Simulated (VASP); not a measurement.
Runs of VASP 6.6.1 on CeB2Rh3. Symmetry: P6/mmm, No. 191, hexagonal system. Conventional cell: a = 5.499 Å, b = 5.499 Å, c = 3.085 Å, α = 90.00°, β = 90.00°, γ = 120.00°. Ce (site symmetry 6/mmm) is surrounded by 2 Ce at 3.08 Å and 12 Rh at 3.15 Å and 6 B at 3.17 Å. Around Rh (site symmetry mmm) lie 4 B at 2.21 Å. B (site symmetry -6m2) has 6 Rh at 2.21 Å as nearest neighbours. 

```tsv
task	level	cell	k mesh	cutoff (eV)	smearing	gap on the mesh (eV)	pressure (GPa)	moment (μB)	relaxed volume (Å³/atom)
single point	PBE	as given	6 × 6 × 9	520	gaussian 0.011 eV	none	(b)	(a)	-
band structure	AM05	as given	6 × 6 × 9	520	fermi-dirac 0.05 eV	-	-	0.55	-
relaxation of cell and atoms	AM05	relaxed	5 × 5 × 7	600	fermi-dirac 0.05 eV	none	0.2	0.00	12.92
relaxation of cell and atoms	PW91	relaxed	5 × 5 × 7	600	fermi-dirac 0.05 eV	none	-0.1	0.00	13.52
```

Alike in all rows: potentials or basis VASP PAW PBE potentials, release 64 (Ce, Rh_pv, B); spin collinear, ferromagnetic start.

Estimate the missing entries.

(a) 0.03; (b) -0.6.

Caveats: the magnetic or orbital state may not be the lowest; spin-orbit coupling is left out, which moves the levels of the heavy elements; without U or exact exchange the f levels are misplaced, which can close gaps and shift moments and volumes; the PAW data sets were made with another functional, which shifts forces and pressure a little (some runs).

A k mesh can miss the band edges, and the runs leave out spin-orbit coupling on Ce, Rh.

A gap of «none» marks a metal or a gap under the smearing width.

Wall time of the runs with 6 atoms in the input: PBE single point, 5.8 min; PW91 cell relaxation, 17 min; AM05 cell relaxation, 17 min; AM05 band structure, 33 min. They ran on one MPI rank of Intel Xeon 6975P-C (Granite Rapids). Launch command: `mpirun -np 1 vasp_std > vasp.out`. This isn't a like-for-like benchmark. The hosts were shared with other jobs.
